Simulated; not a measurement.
## Field gradients of CsCdCl₃ from run to run

Cell of run 1: a COD entry.

```
CELL_PARAMETERS angstrom
7.41800 0.00000 0.00000
-3.70900 6.42418 0.00000
0.00000 0.00000 18.39000
ATOMIC_POSITIONS crystal
Cs 0.33333 0.66667 0.09100
Cs 0.66667 0.33333 0.59100
Cs 0.33333 0.66667 0.40900
Cs 0.66667 0.33333 0.90900
Cs 0.00000 0.00000 0.25000
Cs 0.00000 0.00000 0.75000
Cd 0.33333 0.66667 0.83800
Cd 0.66667 0.33333 0.33800
Cd 0.33333 0.66667 0.66200
Cd 0.66667 0.33333 0.16200
Cd 0.00000 0.00000 0.00000
Cd 0.00000 0.00000 0.50000
Cl 0.50900 0.01800 0.25000
Cl 0.49100 0.50900 0.75000
Cl 0.98200 0.49100 0.25000
Cl 0.49100 0.98200 0.75000
Cl 0.50900 0.49100 0.25000
Cl 0.01800 0.50900 0.75000
Cl 0.83400 0.66800 0.08380
Cl 0.16600 0.83400 0.58380
Cl 0.33200 0.16600 0.08380
Cl 0.16600 0.33200 0.58380
Cl 0.83400 0.16600 0.08380
Cl 0.66800 0.83400 0.58380
Cl 0.33200 0.16600 0.41620
Cl 0.16600 0.83400 0.91620
Cl 0.83400 0.66800 0.41620
Cl 0.66800 0.83400 0.91620
Cl 0.83400 0.16600 0.41620
Cl 0.16600 0.33200 0.91620
```

Sites (sets of like atoms) are named by element and the number of their first atom in this list.

Relaxed positions (PBE, cell held):

```
CELL_PARAMETERS angstrom
7.41800 0.00000 0.00000
-3.70900 6.42418 0.00000
0.00000 0.00000 18.39000
ATOMIC_POSITIONS crystal
Cs 0.33333 0.66667 0.08596
Cs 0.66667 0.33333 0.58596
Cs 0.33333 0.66667 0.41404
Cs 0.66667 0.33333 0.91404
Cs 0.00000 0.00000 0.25000
Cs 0.00000 0.00000 0.75000
Cd 0.33333 0.66667 0.83881
Cd 0.66667 0.33333 0.33881
Cd 0.33333 0.66667 0.66119
Cd 0.66667 0.33333 0.16119
Cd 0.00000 0.00000 0.00000
Cd 0.00000 0.00000 0.50000
Cl 0.50367 0.00734 0.25000
Cl 0.49633 0.50367 0.75000
Cl 0.99266 0.49633 0.25000
Cl 0.49633 0.99266 0.75000
Cl 0.50367 0.49633 0.25000
Cl 0.00734 0.50367 0.75000
Cl 0.83422 0.66844 0.08200
Cl 0.16578 0.83422 0.58200
Cl 0.33156 0.16578 0.08200
Cl 0.16578 0.33156 0.58200
Cl 0.83422 0.16578 0.08200
Cl 0.66844 0.83422 0.58200
Cl 0.33156 0.16578 0.41800
Cl 0.16578 0.83422 0.91800
Cl 0.83422 0.66844 0.41800
Cl 0.66844 0.83422 0.91800
Cl 0.83422 0.16578 0.41800
Cl 0.16578 0.33156 0.91800
```

All runs are DFT with the program (plane waves and PAW, scalar-relativistic unless spin–orbit coupling is named, Γ-centred meshes, Fermi–Dirac smearing where given) in this cell.

Run 1: PBE, atoms as given; 420 eV, 5×5×2 k-points, smearing 0.02 eV.
Run 2: PBE, atoms relaxed; 420 eV, 5×5×2 k-points, smearing 0.02 eV.
Run 3: r2SCAN, at the relaxed atoms; 500 eV, 5×5×2 k-points, smearing 0.02 eV.

```json
{"run": "1", "Cs1 V_zz (η)": "1.36 (0.00)", "Cs5 V_zz (η)": "-0.020 (0.00)", "Cd11 V_zz (η)": "-0.33 (0.00)", "Cl13 V_zz (η)": "-7.44 (0.15)", "Cl19 V_zz (η)": "13.80 (0.02)"}
```

The results of the other runs, out of order. V_zz in 10²¹ V/m²; 5 of the 6 sets of like atoms are followed.

| result | Cs1 V_zz (η) | Cs5 V_zz (η) | Cd11 V_zz (η) | Cl13 V_zz (η) | Cl19 V_zz (η) |
| --- | --- | --- | --- | --- | --- |
| A | 0.78 (0.00) | 0.80 (0.00) | <0.005 (–) | -7.67 (0.32) | 13.95 (0.01) |
| B | 0.72 (0.00) | 0.94 (0.00) | 0.014 (0.00) | -6.94 (0.31) | 12.53 (0.01) |

**Question.** Which result belongs to which run?

**Answer.** A is run 2, B is run 3. Taken one at a time, the functional (r2SCAN with its higher cutoff) moves the tensors on these sites by up to 1.41 (largest principal value of the change, on Cl19), the positions of the atoms (as given or relaxed) by 0.82 (Cs5).

Without spin–orbit coupling (the program notes it for Cd and Cs) the gradients can shift by some per cent, and by up to a factor of two, as the program warns. In run 1 the atoms aren't at the calculated equilibrium (largest force 0.57 eV/Å).

Run times: 3 timed runs behind this (inputs of 30 atoms) took 2.9 to 6 min of wall time each, on one thread of Intel Xeon Platinum 8488C (Sapphire Rapids). Launch command: `dft run input.yaml --threads 1 --pin off --max-ram 3072MiB --backend cpu --events-out ev --progress --plain --runs-dir out`. The hosts were shared with other jobs. The program was a development build.
